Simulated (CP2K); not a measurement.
GaP:

```
CELL_PARAMETERS angstrom
3.84172 0.00000 0.00000
-1.92086 3.32703 0.00000
0.00000 0.00000 6.33293
ATOMIC_POSITIONS crystal
Ga 0.33333 0.66667 0.00005
Ga 0.66667 0.33333 0.50005
P 0.33333 0.66667 0.37395
P 0.66667 0.33333 0.87395
```

Measurements of this composition are mostly on another form, of space group No. 216.

Program: CP2K 2026.2. Alike in all runs: potentials or basis POTENTIAL_UZH Ga GTH-PBE-q13, P GTH-PBE-q5; TZVP-MOLOPT-PBE-GTH basis; no spin polarisation; cell as given; k mesh 8 × 8 × 4; smearing fermi-dirac 0.05 eV.

Task: Order these runs on this cell by their pressure, lowest first.
A. level HLE16
B. level OLYP
C. level PBEsol; points a segment of the path (NPOINTS) 6; bands added on the path 4

Result: A (-9.2 GPa), C (0.3 GPa), B (3.0 GPa).

Caveats: the potentials were made for another functional, which shifts forces and pressure; the basis of atomic orbitals isn't converged, which shifts pressures, moduli and gaps; the potentials were made for a functional far from this one (some runs).

Wall times with 4 atoms in the input: PBEsol band structure, 74 s; OLYP single point, 1.7 min; HLE16 single point, 1.7 min. They ran on one thread of Arm Neoverse V2. This isn't a like-for-like benchmark. The hosts were shared with other jobs, which can slow a run.
